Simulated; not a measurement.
# BaSn2: what symmetry allows forces and stress to be

```yaml
crystal:
  lattice:
    - [4.59376, 0.00000, 0.00000]
    - [-2.29688, 3.97831, 0.00000]
    - [0.00000, 0.00000, 5.80932]
  atoms:
    - { symbol: Ba, position: [0.00000, 0.00000, 0.50000] }
    - { symbol: Sn, position: [0.66667, 0.33333, 0.89031] }
    - { symbol: Sn, position: [0.33333, 0.66667, 0.10969] }
```

Method: DFT PBEsol, scalar-relativistic, plane waves, PAW.

Cutoff 420 eV; k points 12×12×8 on the computed 3-atom cell (Γ-centred); Gaussian smearing, width 0.10 eV; no spin polarisation.

This distorted cell has space group P-3m1, with 12 operations.

**Question.** Without a calculation: in which directions can each atom feel a force?

**Answer.** A force must be left unchanged by every operation that keeps its atom in place, so it lies in the space that those operations leave fixed. Atoms that the group maps onto each other feel forces of one size.
```
atom site symmetry operations at the site equivalent to atom allowed force (Cartesian)
 Ba1           -3m.                      12                   1                       none
 Sn2            3m.                       6                   2   along (0.00, 0.00, 1.00)
 Sn3            3m.                       6                   2   along (0.00, 0.00, 1.00)
```

That leaves 1 independent force component of 9. A relaxation in this cell that keeps the symmetry moves the atoms in these directions alone.

**Question.** And the stress tensor?

**Answer.** It must be invariant under the point group, which leaves 2 independent components: yz, xz, xy vanish; xx = yy.

**Question.** Do the computed values obey this?

**Answer.** Yes. Forces (eV/Å):
```
Ba1  0.000  0.000  0.000
Sn2  0.000  0.000  0.319
Sn3  0.000  0.000 -0.319
```

Stress (GPa, compression positive, xx yy zz yz xz xy): 0.12 0.12 -2.35 0.00 0.00 0.00. The program imposes the same operations on density, forces and stress, so this confirms the analysis and is no independent test of the calculation.

The PBEsol single point behind this (3 atoms in its input) took 17 s of wall time on one thread (processor not recorded). The program was a development build.
